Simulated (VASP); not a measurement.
Crystal: TeO2.

```
Te O
1.0
     4.81561    0.00000    0.00000
     0.00000    4.81561    0.00000
     0.00000    0.00000    7.43916
Te O
4 8
Direct
  0.98269 0.98269 0.50000
  0.51731 0.48269 0.75000
  0.48269 0.51731 0.25000
  0.01731 0.01731 0.00000
  0.75093 0.85825 0.30628
  0.24907 0.14175 0.80628
  0.85825 0.75093 0.69372
  0.35825 0.74907 0.05628
  0.14175 0.24907 0.19372
  0.25093 0.64175 0.44372
  0.74907 0.35825 0.94372
  0.64175 0.25093 0.55628
```

The cell is a database's computed one.

Base run:

- Program: VASP 6.6.1
- Functional: PBEsol
- Potentials or basis: VASP PAW PBE potentials, release 64 (Te, O)
- Cutoff: 520 eV
- k mesh: 4 × 4 × 4
- Occupations: gaussian, width 0.02 eV
- Spin: no spin polarisation

Its results: band gap on the k mesh 2.88 eV, indirect (least direct gap 2.93 eV); pressure 0.2 GPa; largest force 0.006 eV/Å.

Task: The run is repeated on the same cell with these changes: functional from PBEsol to r2SCAN. What comes out?

Result: Band gap on the k mesh 3.32 eV, indirect (least direct gap 3.37 eV); pressure -1.2 GPa; largest force 0.587 eV/Å.

r2SCAN gives the wider gap, since meta-GGAs in the generalised Kohn-Sham scheme recover part of the derivative discontinuity.

Caveats: the PAW data sets were made with another functional, which shifts forces and pressure a little; spin-orbit coupling is left out, which moves the levels of the heavy elements.

Wall-clock times with 12 atoms in the input: PBEsol band structure, 7.1 min; r2SCAN band structure, 20 min. They ran on one MPI rank of Intel Xeon Platinum 8488C (Sapphire Rapids). Launch command: `mpirun -np 1 vasp_std > vasp.out`. Each time covers all that its run computed. The hosts were shared with other jobs.
